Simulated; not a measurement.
## CrN: constraining the magnetisation

System: CrN, an experimental structure (space group Fm-3m); the cell holds 2 atoms. Source: COD entry 9008619; it may be a high-temperature, high-pressure or metastable form.

```
Cr N
1.0
     0.00000    2.07000    2.07000
     2.07000    0.00000    2.07000
     2.07000    2.07000    0.00000
Cr N
1 1
Cartesian
  0.0000 0.0000 0.0000
  2.0700 2.0700 2.0700
```

Numbers behind element symbols give the atom's place in this list.

Computed with an electronic-structure code, DFT, PBE, PAW, plane waves, scalar-relativistic.

| Item | Value |
| --- | --- |
| Plane-wave cutoff | 420 eV |
| k-point mesh | 8×8×8 (Γ-centred) |
| Occupations | Gaussian smearing, 0.1 eV |

The total moment includes the space between the atomic spheres.

For a metal this mesh leaves errors of several meV/atom.

Each run fixes N↑ − N↓ and starts with that moment spread in parallel over the Cr atoms; no search for lower states follows. Energies are free energies per cell above the lowest run, the runs with a free moment included. A row is the solution that its start led to, not a proven minimum at that M. The run at M = 0 starts without moments and gives the spin-unpolarised solution. The cell holds one magnetic atom, so only parallel order fits; orders in a larger cell may lie lower.

The run at M = 1.93 μB took 5.2 s on 2 threads of x86-64 server CPU (shared host), peak memory 0.28 GiB.

```json
{"fixed M (μB/cell)": "0.00", "F − F(lowest) (meV/cell)": "310", "moments of Cr1 N2 (μB)": "0.00 0.00"}
{"fixed M (μB/cell)": "0.48", "F − F(lowest) (meV/cell)": "?", "moments of Cr1 N2 (μB)": "?"}
{"fixed M (μB/cell)": "0.96", "F − F(lowest) (meV/cell)": "204", "moments of Cr1 N2 (μB)": "0.90 -0.07"}
{"fixed M (μB/cell)": "1.44", "F − F(lowest) (meV/cell)": "112", "moments of Cr1 N2 (μB)": "1.33 -0.07"}
{"fixed M (μB/cell)": "1.93", "F − F(lowest) (meV/cell)": "47", "moments of Cr1 N2 (μB)": "1.73 -0.06"}
{"fixed M (μB/cell)": "2.41", "F − F(lowest) (meV/cell)": "1", "moments of Cr1 N2 (μB)": "2.08 -0.03"}
{"fixed M (μB/cell)": "2.89", "F − F(lowest) (meV/cell)": "?", "moments of Cr1 N2 (μB)": "?"}
{"fixed M (μB/cell)": "3.37", "F − F(lowest) (meV/cell)": "724", "moments of Cr1 N2 (μB)": "2.57 0.24"}
{"fixed M (μB/cell)": "3.85", "F − F(lowest) (meV/cell)": "1755", "moments of Cr1 N2 (μB)": "2.75 0.44"}
```

Task: Fill in the row for M = 0.48 μB.

Result: 282 meV; moments Cr1 0.46, N2 -0.04 μB.

Task: Fill in the row for M = 2.89 μB.

Result: 77 meV; moments Cr1 2.40, N2 0.03 μB.

Task: Where do runs with a free total moment end?

Result: “usual moment, free total moment [Cr1 3.00 μB]” ends at 2.48 μB, 0 meV; “usual moment scaled by 0.1, free total moment [Cr1 0.30 μB]” ends at 2.48 μB, 0 meV.
